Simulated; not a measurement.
Input and command of a calculation (plane waves; scalar-relativistic PAW potentials unless the input names others):

```yaml
crystal:
  lattice:
    - [2.7393152474, 0.0, 0.0]
    - [0.0, 2.7393152474, 0.0]
    - [0.0, 0.0, 2.7393152474]
  atoms:
    - { symbol: Se, position: [0.0, 0.0, 0.0] }
basis:
  ecutwfc: 420
kpoints:
  mp_grid: { grid: [14, 14, 14] }
hamiltonian:
  xc: pbe
  pseudopotentials: { kind: nc }
scf:
  occupations: { method: gaussian, width: 0.1 }
  max_iter: 60
output:
  forces: true
  eigenvalues: true
  stress: true
magnetization:
  spin_polarized: true
  spin_orbit: true
```

```bash
dft run input.yaml --threads 1 --pin off --max-ram 1331MiB --backend cpu --events-out ev --progress --plain --runs-dir out
```

Problem. What is wrong with this input?

Solution. The program refuses it, because of spin-orbit coupling on scalar files and without noncollinear: true (magnetization: not typed → {"spin_polarized": true, "spin_orbit": true}; hamiltonian.pseudopotentials: not typed → {"kind": "nc"}). Without those keys it is accepted.

Abridged log:
```
Error: 2 input errors — fix all and re-run
  1. inconsistent input (magnetization.spin_orbit, magnetization.noncollinear): true requires noncollinear: true — spin–orbit coupling acts on 2-spinor wavefunctions; set both flags
  2. inconsistent input (magnetization.spin_orbit, hamiltonian.pseudopotentials.kind): true requires a fully-relativistic hamiltonian.pseudopotentials.kind (nc_fr or paw_fr), or kind: all_electron without datasets and paw, which then solves Dirac's equation on LAPW. paw_fr resolves this project's PAW files (source: dft) by j as it reads them
```